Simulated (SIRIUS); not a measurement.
# BaSi2 (P-3m1) in SIRIUS: settings compared, part 2 of 2

SIRIUS 7.12.0. Earlier steps stand in the parts before.

### Step 3. Single point, LDA

sirius.json reads:

```json
{
  "control": {
    "processing_unit": "cpu",
    "std_evp_solver_name": "lapack",
    "gen_evp_solver_name": "lapack",
    "verbosity": 2,
    "print_forces": true,
    "ortho_rf": true,
    "use_second_variation": true,
    "rmt_max": 3.0,
    "num_bands_to_print": 24,
    "save_wf": true
  },
  "parameters": {
    "electronic_structure_method": "full_potential_lapwlo",
    "xc_functionals": ["XC_LDA_X", "XC_LDA_C_PW"],
    "core_relativity": "dirac",
    "valence_relativity": "iora",
    "num_fv_states": 30,
    "smearing": "methfessel_paxton",
    "smearing_width": 0.0007349864,
    "pw_cutoff": 20,
    "gk_cutoff": 3.57,
    "lmax_apw": 10,
    "lmax_rho": 8,
    "lmax_pot": 8,
    "num_mag_dims": 0,
    "auto_rmt": 0,
    "ngridk": [8, 8, 5],
    "shiftk": [0, 0, 0],
    "num_dft_iter": 80,
    "energy_tol": 1e-07,
    "density_tol": 1e-05,
    "use_symmetry": true
  },
  "settings": {"tol_ne": 1e-10},
  "iterative_solver": {"type": "exact"},
  "mixer": {"type": "anderson", "beta": 0.5, "max_history": 8},
  "unit_cell": {
    "lattice_vectors": [[7.6761153398, 0.0, 0.0], [-3.83805767, 6.6477108867, 0.0], [0.0, 0.0, 10.2217329064]],
    "atom_types": ["Ba", "Si"],
    "atom_files": {"Ba": "Ba.json", "Si": "Si.json"},
    "atoms": {
      "Ba": [[0.0, 0.0, 0.0]],
      "Si": [[-2e-10, 2.3452114041, 2.3570953978], [2.0310126532, 1.1726057018, 3.0520127122]]
    },
    "atom_coordinate_units": "A"
  }
}
```

Ba.json reads:

```json
{
  "name": "barium",
  "symbol": "Ba",
  "number": 56,
  "mass": 137.327,
  "rmin": 1e-06,
  "rmt": 2.52,
  "nrmt": 800,
  "rinf": 20.32,
  "core": "1s2s2p3s3p3d4s4p",
  "valence": [
    {"basis": [{"enu": 0.07, "dme": 0, "n": 0, "auto": 0}, {"enu": 0.07, "dme": 1, "n": 0, "auto": 0}]},
    {"l": 0, "n": 1, "basis": [{"enu": 0.17, "dme": 0, "n": 0, "auto": 0}]},
    {"l": 1, "n": 2, "basis": [{"enu": 0.17, "dme": 0, "n": 0, "auto": 0}]},
    {"l": 2, "n": 3, "basis": [{"enu": 0.17, "dme": 0, "n": 0, "auto": 0}]},
    {"l": 3, "n": 4, "basis": [{"enu": 0.17, "dme": 0, "n": 0, "auto": 0}]}
  ],
  "lo": [
    {"l": 0, "basis": [{"enu": 0.17, "dme": 0, "n": 0, "auto": 0}, {"enu": 0.17, "dme": 1, "n": 0, "auto": 0}]},
    {
      "l": 0,
      "basis": [{"enu": -0.9468, "dme": 0, "n": 5, "auto": 1}, {"enu": -0.9468, "dme": 1, "n": 5, "auto": 1}]
    },
    {
      "l": 0,
      "basis": [{"enu": -0.9468, "dme": 1, "n": 5, "auto": 1}, {"enu": 0.17, "dme": 0, "n": 0, "auto": 0}]
    },
    {"l": 1, "basis": [{"enu": 0.17, "dme": 0, "n": 0, "auto": 0}, {"enu": 0.17, "dme": 1, "n": 0, "auto": 0}]},
    {
      "l": 1,
      "basis": [{"enu": -0.3983, "dme": 0, "n": 5, "auto": 1}, {"enu": -0.3983, "dme": 1, "n": 5, "auto": 1}]
    },
    {
      "l": 1,
      "basis": [{"enu": -0.3983, "dme": 1, "n": 5, "auto": 1}, {"enu": 0.17, "dme": 0, "n": 0, "auto": 0}]
    },
    {"l": 2, "basis": [{"enu": 0.17, "dme": 0, "n": 0, "auto": 0}, {"enu": 0.17, "dme": 1, "n": 0, "auto": 0}]},
    {
      "l": 2,
      "basis": [{"enu": -3.0051, "dme": 0, "n": 4, "auto": 1}, {"enu": -3.0051, "dme": 1, "n": 4, "auto": 1}]
    },
    {
      "l": 2,
      "basis": [{"enu": -3.0051, "dme": 1, "n": 4, "auto": 1}, {"enu": 0.17, "dme": 0, "n": 0, "auto": 0}]
    },
    {"l": 3, "basis": [{"enu": 0.17, "dme": 0, "n": 0, "auto": 0}, {"enu": 0.17, "dme": 1, "n": 0, "auto": 0}]}
  ],
  "free_atom": [... radial grid and density of the free atom, the start of the SCF ...]
}
```

Si.json reads:

```json
{
  "name": "silicon",
  "symbol": "Si",
  "number": 14,
  "mass": 28.0855,
  "rmin": 1e-06,
  "rmt": 2.27,
  "nrmt": 800,
  "rinf": 17.42,
  "core": "1s",
  "valence": [
    {"basis": [{"enu": 0.07, "dme": 0, "n": 0, "auto": 0}, {"enu": 0.07, "dme": 1, "n": 0, "auto": 0}]},
    {"l": 0, "n": 1, "basis": [{"enu": 0.0968, "dme": 0, "n": 0, "auto": 0}]},
    {"l": 1, "n": 2, "basis": [{"enu": 0.17, "dme": 0, "n": 0, "auto": 0}]},
    {"l": 2, "n": 3, "basis": [{"enu": 0.17, "dme": 0, "n": 0, "auto": 0}]}
  ],
  "lo": [
    {
      "l": 0,
      "basis": [{"enu": 0.0968, "dme": 0, "n": 0, "auto": 0}, {"enu": 0.0968, "dme": 1, "n": 0, "auto": 0}]
    },
    {
      "l": 0,
      "basis": [{"enu": -4.7707, "dme": 0, "n": 2, "auto": 1}, {"enu": -4.7707, "dme": 1, "n": 2, "auto": 1}]
    },
    {
      "l": 0,
      "basis": [{"enu": -4.7707, "dme": 1, "n": 2, "auto": 1}, {"enu": 0.0968, "dme": 0, "n": 0, "auto": 0}]
    },
    {"l": 1, "basis": [{"enu": 0.17, "dme": 0, "n": 0, "auto": 0}, {"enu": 0.17, "dme": 1, "n": 0, "auto": 0}]},
    {
      "l": 1,
      "basis": [{"enu": -3.1898, "dme": 0, "n": 2, "auto": 1}, {"enu": -3.1898, "dme": 1, "n": 2, "auto": 1}]
    },
    {
      "l": 1,
      "basis": [{"enu": -3.1898, "dme": 1, "n": 2, "auto": 1}, {"enu": 0.17, "dme": 0, "n": 0, "auto": 0}]
    },
    {"l": 2, "basis": [{"enu": 0.17, "dme": 0, "n": 0, "auto": 0}, {"enu": 0.17, "dme": 1, "n": 0, "auto": 0}]}
  ],
  "free_atom": [... radial grid and density of the free atom, the start of the SCF ...]
}
```

sirius_start.json reads:

```json
{
  "control": {
    "processing_unit": "cpu",
    "std_evp_solver_name": "lapack",
    "gen_evp_solver_name": "lapack",
    "verbosity": 1,
    "print_forces": false,
    "ortho_rf": true,
    "use_second_variation": true,
    "rmt_max": 3.0,
    "num_bands_to_print": 24,
    "save_wf": false
  },
  "parameters": {
    "electronic_structure_method": "full_potential_lapwlo",
    "xc_functionals": ["XC_LDA_X", "XC_LDA_C_PW"],
    "core_relativity": "dirac",
    "valence_relativity": "iora",
    "num_fv_states": 30,
    "smearing": "fermi_dirac",
    "smearing_width": 0.0055123983,
    "pw_cutoff": 20,
    "gk_cutoff": 2.86,
    "lmax_apw": 10,
    "lmax_rho": 8,
    "lmax_pot": 8,
    "num_mag_dims": 0,
    "auto_rmt": 0,
    "ngridk": [3, 3, 2],
    "shiftk": [0, 0, 0],
    "num_dft_iter": 30,
    "energy_tol": 0.01,
    "density_tol": 0.05,
    "use_symmetry": true
  },
  "settings": {"tol_ne": 1e-10},
  "iterative_solver": {"type": "exact"},
  "mixer": {"type": "anderson", "beta": 0.5, "max_history": 8},
  "unit_cell": {
    "lattice_vectors": [[7.6761153398, 0.0, 0.0], [-3.83805767, 6.6477108867, 0.0], [0.0, 0.0, 10.2217329064]],
    "atom_types": ["Ba", "Si"],
    "atom_files": {"Ba": "Ba.json", "Si": "Si.json"},
    "atoms": {
      "Ba": [[0.0, 0.0, 0.0]],
      "Si": [[-2e-10, 2.3452114041, 2.3570953978], [2.0310126532, 1.1726057018, 3.0520127122]]
    },
    "atom_coordinate_units": "A"
  }
}
```

Potentials or basis: all-electron FP-LAPW, apw+lo lean.

The run is started by

```sh
> OMP_NUM_THREADS=1 sirius.scf --input=sirius_start.json --output=start.json
> OMP_NUM_THREADS=1 sirius.scf --input=sirius.json --output=output.json --task=1
```

Wall time 2.1 min (1 thread of Arm Neoverse V1, shared host); peak memory 0.66 GiB.

It converged, with:

| Property | Result |
| --- | --- |
| Largest force | 0.095 eV/Å |
| Band gap on the k mesh | none (metal or under the smearing width) |
| All electrons inside the program's atomic spheres | Ba 53.12; Si 12.37 (radii Ba 2.52, Si 2.27 bohr) |

Forces on the atoms (eV/Å):
```
Ba   0.000  0.000  0.000
Si   0.000  0.000 -0.095
Si   0.000  0.000  0.095
```

Levels at points of the mesh, in eV from the Fermi level:
| k point | band 18 | band 19 | band 20 | band 21 | band 22 | band 23 | band 24 | band 25 | band 26 | band 27 |
| --- | --- | --- | --- | --- | --- | --- | --- | --- | --- | --- |
| (0.00, 0.00, 0.00) | -10.82 | -2.94 | -1.66 | -1.66 | -1.16 | 0.28 | 2.05 | 2.05 | 3.31 | 3.31 |
| (0.50, 0.00, 0.00) | -8.53 | -7.39 | -3.06 | -2.67 | -0.69 | -0.08 | 1.16 | 2.16 | 3.90 | 6.18 |

Caveat: the basis is light, so values aren't converged; this version's Methfessel-Paxton entropy term is faulty, so the free energy in the log is wrong and no energy is listed. Spin-orbit coupling is left out, which matters for the levels of Ba.

### Step 4. Single point, WC

sirius.json, as its differences from that of step 3:

```diff
@@ -15,3 +15,3 @@
     "electronic_structure_method": "full_potential_lapwlo",
-    "xc_functionals": ["XC_LDA_X", "XC_LDA_C_PW"],
+    "xc_functionals": ["XC_GGA_X_WC", "XC_GGA_C_PBE"],
     "core_relativity": "dirac",
@@ -19,3 +19,3 @@
     "num_fv_states": 30,
-    "smearing": "methfessel_paxton",
+    "smearing": "gaussian",
     "smearing_width": 0.0007349864,
@@ -44,5 +44,4 @@
       "Ba": [[0.0, 0.0, 0.0]],
-      "Si": [[-2e-10, 2.3452114041, 2.3570953978], [2.0310126532, 1.1726057018, 3.0520127122]]
-    },
-    "atom_coordinate_units": "A"
+      "Si": [[0.3333333333, 0.6666666667, 0.43576415], [0.6666666667, 0.3333333333, 0.56423585]]
+    }
   }
```

Changes to Ba.json since step 3:

```diff
@@ -27,2 +27,3 @@
     },
+    {"l": 0, "basis": [{"enu": 0.17, "dme": 0, "n": 0, "auto": 0}, {"enu": 2.6895, "dme": 0, "n": 0, "auto": 0}]},
     {"l": 1, "basis": [{"enu": 0.17, "dme": 0, "n": 0, "auto": 0}, {"enu": 0.17, "dme": 1, "n": 0, "auto": 0}]},
@@ -36,2 +37,3 @@
     },
+    {"l": 1, "basis": [{"enu": 0.17, "dme": 0, "n": 0, "auto": 0}, {"enu": 3.0675, "dme": 0, "n": 0, "auto": 0}]},
     {"l": 2, "basis": [{"enu": 0.17, "dme": 0, "n": 0, "auto": 0}, {"enu": 0.17, "dme": 1, "n": 0, "auto": 0}]},
@@ -45,3 +47,5 @@
     },
-    {"l": 3, "basis": [{"enu": 0.17, "dme": 0, "n": 0, "auto": 0}, {"enu": 0.17, "dme": 1, "n": 0, "auto": 0}]}
+    {"l": 2, "basis": [{"enu": 0.17, "dme": 0, "n": 0, "auto": 0}, {"enu": 3.4454, "dme": 0, "n": 0, "auto": 0}]},
+    {"l": 3, "basis": [{"enu": 0.17, "dme": 0, "n": 0, "auto": 0}, {"enu": 0.17, "dme": 1, "n": 0, "auto": 0}]},
+    {"l": 3, "basis": [{"enu": 0.17, "dme": 0, "n": 0, "auto": 0}, {"enu": 2.91, "dme": 0, "n": 0, "auto": 0}]}
   ],
```

Si.json reads:

```json
{
  "name": "silicon",
  "symbol": "Si",
  "number": 14,
  "mass": 28.0855,
  "rmin": 1e-06,
  "rmt": 2.27,
  "nrmt": 800,
  "rinf": 17.42,
  "core": "1s",
  "valence": [
    {"basis": [{"enu": 0.07, "dme": 0, "n": 0, "auto": 0}, {"enu": 0.07, "dme": 1, "n": 0, "auto": 0}]},
    {"l": 0, "n": 1, "basis": [{"enu": 0.0968, "dme": 0, "n": 0, "auto": 0}]},
    {"l": 1, "n": 2, "basis": [{"enu": 0.17, "dme": 0, "n": 0, "auto": 0}]},
    {"l": 2, "n": 3, "basis": [{"enu": 0.17, "dme": 0, "n": 0, "auto": 0}]},
    {"l": 3, "n": 4, "basis": [{"enu": 0.17, "dme": 0, "n": 0, "auto": 0}]}
  ],
  "lo": [
    {
      "l": 0,
      "basis": [{"enu": 0.0968, "dme": 0, "n": 0, "auto": 0}, {"enu": 0.0968, "dme": 1, "n": 0, "auto": 0}]
    },
    {
      "l": 0,
      "basis": [{"enu": -4.7707, "dme": 0, "n": 2, "auto": 1}, {"enu": -4.7707, "dme": 1, "n": 2, "auto": 1}]
    },
    {
      "l": 0,
      "basis": [{"enu": -4.7707, "dme": 1, "n": 2, "auto": 1}, {"enu": 0.0968, "dme": 0, "n": 0, "auto": 0}]
    },
    {
      "l": 0,
      "basis": [{"enu": 0.0968, "dme": 0, "n": 0, "auto": 0}, {"enu": 3.2018, "dme": 0, "n": 0, "auto": 0}]
    },
    {"l": 1, "basis": [{"enu": 0.17, "dme": 0, "n": 0, "auto": 0}, {"enu": 0.17, "dme": 1, "n": 0, "auto": 0}]},
    {
      "l": 1,
      "basis": [{"enu": -3.1898, "dme": 0, "n": 2, "auto": 1}, {"enu": -3.1898, "dme": 1, "n": 2, "auto": 1}]
    },
    {
      "l": 1,
      "basis": [{"enu": -3.1898, "dme": 1, "n": 2, "auto": 1}, {"enu": 0.17, "dme": 0, "n": 0, "auto": 0}]
    },
    {"l": 1, "basis": [{"enu": 0.17, "dme": 0, "n": 0, "auto": 0}, {"enu": 3.7408, "dme": 0, "n": 0, "auto": 0}]},
    {"l": 2, "basis": [{"enu": 0.17, "dme": 0, "n": 0, "auto": 0}, {"enu": 0.17, "dme": 1, "n": 0, "auto": 0}]},
    {"l": 2, "basis": [{"enu": 0.17, "dme": 1, "n": 0, "auto": 0}, {"enu": 0.17, "dme": 2, "n": 0, "auto": 0}]},
    {"l": 2, "basis": [{"enu": 0.17, "dme": 0, "n": 0, "auto": 0}, {"enu": 3.1974, "dme": 0, "n": 0, "auto": 0}]},
    {"l": 3, "basis": [{"enu": 0.17, "dme": 0, "n": 0, "auto": 0}, {"enu": 0.17, "dme": 1, "n": 0, "auto": 0}]}
  ],
  "free_atom": [... radial grid and density of the free atom, the start of the SCF ...]
}
```

sirius_start.json, as its differences from that of step 3:

```diff
@@ -44,5 +44,4 @@
       "Ba": [[0.0, 0.0, 0.0]],
-      "Si": [[-2e-10, 2.3452114041, 2.3570953978], [2.0310126532, 1.1726057018, 3.0520127122]]
-    },
-    "atom_coordinate_units": "A"
+      "Si": [[0.3333333333, 0.6666666667, 0.43576415], [0.6666666667, 0.3333333333, 0.56423585]]
+    }
   }
```

Potentials or basis: all-electron FP-LAPW, apw+lo standard.

The run is started by

```sh
> OMP_NUM_THREADS=1 sirius.scf --input=sirius_start.json --output=start.json
> OMP_NUM_THREADS=1 sirius.scf --input=sirius.json --output=output.json --task=1
```

Run time: 2.3 min. Hardware: 1 thread of Arm Neoverse V1, shared host; peak memory 0.68 GiB.

It converged, with:

```
Free energy                                       : -237234.8409 eV
Largest force                                     : 0.094 eV/Å
Band gap on the k mesh                            : none (metal or under the smearing width)
All electrons inside the program's atomic spheres : Ba 53.13; Si 12.36 (radii Ba 2.52, Si 2.27 bohr)
```

Forces in eV/Å, atoms in the order of the input:
```
Ba   0.000  0.000  0.000
Si   0.000  0.000 -0.094
Si   0.000  0.000  0.094
```

Levels at points of the mesh, in eV from the Fermi level:
```csv
k point,band 18,band 19,band 20,band 21,band 22,band 23,band 24,band 25,band 26,band 27
"(0.00, 0.00, 0.00)",-10.85,-2.96,-1.68,-1.68,-1.15,0.31,2.05,2.05,3.34,3.34
"(0.50, 0.00, 0.00)",-8.54,-7.41,-3.08,-2.69,-0.69,-0.10,1.19,2.17,3.88,6.22
```

The run has no spin-orbit coupling, so splittings on Ba are missing.
